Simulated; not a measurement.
SiO₂: a faulty run and its cure

The input below was meant for crystalline SiO₂, with PBE, plane waves and PAW.

```yaml
crystal:
  lattice:
    - [3.9755720963, 2.29529762, 2.6165425814]
    - [-3.9755720963, 2.29529762, 2.6165425814]
    - [0.0, -4.59059524, 2.6165425814]
  atoms:
    - { symbol: Si, position: [0.71567092, 0.28432908, 0.5] }
    - { symbol: Si, position: [0.5, 0.71567092, 0.28432908] }
    - { symbol: Si, position: [0.30948823, 0.69051177, 0.5] }
    - { symbol: O, position: [0.28432908, 0.5, 0.71567092] }
    - { symbol: O, position: [0.5, 0.30948823, 0.69051177] }
    - { symbol: O, position: [0.69051177, 0.5, 0.30948823] }
    - { symbol: O, position: [0.0, 0.333518335, 0.666481665] }
    - { symbol: O, position: [0.666481665, 0.0, 0.333518335] }
    - { symbol: O, position: [0.333518335, 0.666481665, 0.0] }
basis:
  ecutwfc: 420
kpoints:
  mp_grid: { grid: [6, 6, 6] }
hamiltonian:
  xc: pbe
scf:
  occupations: { method: gaussian, width: 0.1 }
  max_iter: 58
output:
  forces: true
  stress: true
  eigenvalues: true
```

Command:

```bash
dft run input.yaml --threads 2 --pin off --max-ram 5120MiB --backend cpu --events-out ev --progress --plain --runs-dir out
```

From the log (HF is the Harris–Foulkes energy, dr2 the density residual in eV):

```text
Pseudopotential: Si, paw, valence charge 4, recommended cutoff 420 eV (normal)
Pseudopotential: O, paw, valence charge 6, recommended cutoff 420 eV (normal)
Crystal: 9 atoms, lattice volume = 143.258 Å³
Basis set: ecut = 420 eV, 2799 PW (Γ), exchange–correlation on 72×72×72 points (8 copies of the dense FFT grid, shifted against one another)
Bands: 33, of which v1, the nominal top of the filled ones, is band 24 counted from 1 (23 counted from 0)
Symmetry: 1 space group operations
Space group: P1 (ITA 1), of the structure as read, at distance tolerance 5.2e-5 Å
k-points: 112 of 216 (time reversal used)
Initial density: superposition of atomic densities, corrected by the library's trained network
SCF iter   1: HF=-5295.903056 eV  Δρ=2.25e-2  dr2=8.56e-1
SCF iter   2: HF=-5295.844644 eV  Δρ=1.71e-2  dr2=4.30e-1
SCF iter   3: HF=-5295.791702 eV  Δρ=4.06e-3  dr2=3.17e-2
SCF iter   4: HF=-5295.788755 eV  Δρ=1.28e-3  dr2=2.87e-3
   ...
SCF iter   8: HF=-5295.788565 eV  Δρ=3.15e-5  dr2=9.73e-7
SCF iter   9: HF=-5295.788565 eV  Δρ=1.47e-5  dr2=3.04e-7
SCF iter  10: F=-5295.788565 eV  HF=-5295.788565 eV  Δρ=4.95e-6  dr2=2.27e-8
SCF 1 converged in 10 iterations: F = -5295.788565 eV  dr2 = 2.27e-8
SCF converged after 10 iterations
Free energy (F): -5295.788565 eV
E sigma→0 (E₀):  -5295.778614 eV
Entropy (-TS):   -0.019901 eV (-2.211 meV/atom)
Fermi energy:    2.646746 eV
--- Forces (eV/Å), atoms counted from 1 ---
  atom   1  Si    -0.49532573     0.26325932     0.24885905
  atom   2  Si    11.92021055    26.31729280     0.01030028
  atom   3  Si   -14.05070285   -24.38712060     0.03838882
  atom   4  O      0.72785620     2.21195301    -2.23532162
  atom   5  O      4.48039943    -0.55295511     0.17839514
  atom   6  O      0.73836691     0.90275360     0.22427018
  atom   7  O     -0.52916595    -2.53558506    -2.53413121
  atom   8  O      0.42406756     0.94383937     0.29953287
  atom   9  O     -3.21572270    -3.16339403     3.76974387
--- Stress (GPa, compression-positive) ---
       26.261746      20.035805      -0.002656
       20.035801      56.868929      -0.626571
       -0.002657      -0.626574      18.215257
  P = ⅓ Tr σ = 33.7820 GPa (337.820 kbar)
```

**Question.** Which fault does the input hold?
A. A cutoff far under the potentials' need
B. Two atoms' positions swapped
C. A Hubbard U on a species that isn't in the cell
D. An atom left out of the cell, with fixed occupations
E. A Hubbard U on a shell that the atom lacks

**Answer.** B. Two unlike atoms sit on each other's sites. The cure is the atoms on their own sites.

Fix (which also takes the smearing and iteration limit of the reference run):

```diff
 crystal:
   atoms:
-    - { symbol: Si, position: [0.30948823, 0.69051177, 0.5] }
-    - { symbol: O, position: [0.28432908, 0.5, 0.71567092] }
+    - { symbol: Si, position: [0.28432908, 0.5, 0.71567092] }
+    - { symbol: O, position: [0.30948823, 0.69051177, 0.5] }
 scf:
-  occupations: { method: gaussian, width: 0.1 }
-  max_iter: 58
+  occupations: { method: gaussian, width: 0.02 }
```

Result of the mended run: a gap on the mesh of 5.72 eV, a pressure of 4.06 GPa. The faulty run's energy lay 2.92 eV per atom higher.

The mended run took 4.5 s on 2 threads of Intel(R) Xeon(R) 6975P-C (Granite Rapids), on a shared host, peak memory 0.46 GiB.

This form isn't the usual stable structure of the compound.